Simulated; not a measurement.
# SiTe₂: competing structures

Method: DFT PBE, scalar-relativistic, plane waves, PAW. Settings: cutoff 420 eV, Γ-centred meshes spaced at most about 0.3 Å⁻¹, and about 0.25 Å⁻¹ or finer for metals (2π included), Gaussian smearing. No spin polarisation.

Formation energies are uncorrected and refer to the elements' standard structures at the same level.

These are static total energies at zero pressure. Only the structures computed here compete, so a lower one can exist. Weakly bound directions are ill-defined at this level, which has no dispersion term (P-3m1, P4/nmm, I4/mmm at 24.9 Å³/atom, Cmmm, Fmmm and others), and this can change margins and order among such cells. These runs have no spin–orbit coupling, which can matter for Te. Kohn–Sham gaps at this level usually fall short of measured ones. The missing spin–orbit coupling can work the other way here. The zero gap of P-3m1, P4/nmm, P4_2/mnm, R3m may come from the functional, which often closes small gaps. The reference form of Te is held partly by dispersion forces, which this level lacks.

Invented guesses and database cells were relaxed alike, and ends that match in structure were merged. ΔE counts from the first row. Coordination counts Te atoms around Si (those within 1.25 times the shortest such distance or 1.15 times the sum of covalent radii; a plus sign parts nearer from farther groups; the shortest distance is added where it is long for a bond). The ends were matched against large subsets of the Crystallography Open Database and the Materials Project, so a missing match doesn't prove that a structure is unreported.

```csv
#,reached from,type and space group,atoms,Å³/atom,coordination,ΔE (meV/atom),gap on mesh (eV),in databases,checks
1,a Materials Project cell,"cadmium iodide, P-3m1 (No. 164)",3,30.4,Si 6,0,0.00,"Materials Project, matches COD",no imaginary mode on a 2×2×1 q mesh
2,Cu2Sb type (P4/nmm),P4/nmm (No. 129),6,29.9,Si 5,141,0.00,no match,-
3,rutile type (P4_2/mnm),"rutile, P4_2/mnm (No. 136)",6,28.5,Si 6,202,0.00,no match,-
4,3R molybdenite type (R3m),"3R molybdenite, R3m (No. 160)",3,26.6,Si 6,216,0.00,no match,-
5,random cell,P4_2/nmc (No. 137),6,28.3,Si 4+4,263,0.00,no match,-
6,random cell,Pmm2 (No. 25),6,45.0,Si 3+1,350,0.00,no match,-
7,ThSi2 type (I4_1/amd),I4_1/amd (No. 141),6,26.9,Si 8 from 3.1 Å,375,0.00,no match,-
8,HoAu2 type (I4/mmm),I4/mmm (No. 139),3,24.9,Si 8 from 3.0 Å,387,0.00,no match,-
9,random cell,Cmmm (No. 65),3,31.7,Si 2,479,0.00,no match,-
10,"4-, 6-connected net, elements by coordination",Fmmm (No. 69),3,35.6,Si 4,499,0.00,no match,-
11,random cell,I4/mmm (No. 139),3,60.5,Si 2,516,1.49,no match,-
12,random cell,F-43m (No. 216),3,30.5,Si 4+6 from 3.1 Å,675,0.00,no match,-
13,random cell,P4/mmm (No. 123),6,39.6,Si 8 from 4.1 Å,685,0.00,no match,-
```

The lowest: Space group P-3m1 (No. 164), trigonal, a = 3.797 Å, c = 7.296 Å. Around Si lie 6 Te at 2.73 Å; around Te lie 3 Si at 2.73 Å. Its energy over the elements is +0.05 eV/atom. It can't be a ground state, since the elements alone are lower. It is a structure that the Crystallography Open Database (COD) lists.

```xyz
3
Lattice="3.7969 0.0000 0.0000 -1.8985 3.2882 0.0000 0.0000 0.0000 7.2960" Properties=species:S:1:pos:R:3 pbc="T T T"
Si    0.0000    0.0000    0.0000
Te    0.0000    2.1921    5.6682
Te    1.8985    1.0961    1.6278
```

The second: Space group P4/nmm (No. 129), tetragonal, a = 5.193 Å, c = 6.645 Å. Si has 1 Te at 2.52 Å and 4 Te at 2.73 Å; Te on a site of symmetry -4m2 is surrounded by 4 Si at 2.73 Å; around Te on a site of symmetry 4mm lies 1 Si at 2.52 Å. Counting Te atoms around Si, the first has Si 6 and the second has Si 5. Cells relaxed within their symmetry can be saddle points.

```
Si Te
1.0
     5.19323    0.00000    0.00000
     0.00000    5.19323    0.00000
     0.00000    0.00000    6.64506
Si Te
2 4
Cartesian
  0.0000 2.5966 5.8128
  2.5966 0.0000 0.8323
  0.0000 0.0000 0.0000
  2.5966 2.5966 0.0000
  0.0000 2.5966 3.2945
  2.5966 0.0000 3.3506
```

Some types were kept out of the candidates beforehand, so the set may lack a known form.
